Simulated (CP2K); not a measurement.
Crystal: HCl.

```
CELL_PARAMETERS angstrom
3.91237 0.00000 0.00000
2.08340 3.18366 0.00000
1.82897 0.78989 3.08412
ATOMIC_POSITIONS crystal
Cl 0.50000 0.50000 0.50000
H 0.00000 0.00000 0.00000
```

Program: CP2K 2026.2. Alike in all runs: task single point; potentials or basis POTENTIAL_UZH Cl GTH-PBE-q7, H GTH-PBE-q1; TZVP-MOLOPT-PBE-GTH basis; no spin polarisation; cell as given; k mesh 9 × 9 × 9.

**Question.** Order these runs on this cell by their pressure, lowest first.
A. level RPBE; smearing gaussian 0.1 eV; NGRIDS 4
B. level PBEsol; smearing gaussian 0.05 eV; NGRIDS 5
C. level PBE; smearing fermi-dirac 0.05 eV; NGRIDS 5

**Answer.** B (-10.6 GPa), C (-9.0 GPa), A (-7.5 GPa).

Caveats: the basis of atomic orbitals isn't converged, which shifts pressures, moduli and gaps; the potentials were made for another functional, which shifts forces and pressure (some runs).

Run times: 3 timed runs behind this (inputs of 2 atoms) took 11 to 19 s of wall time each, on one thread of Arm Neoverse N1 or Arm Neoverse V1. The hosts were shared, so the times are rough.
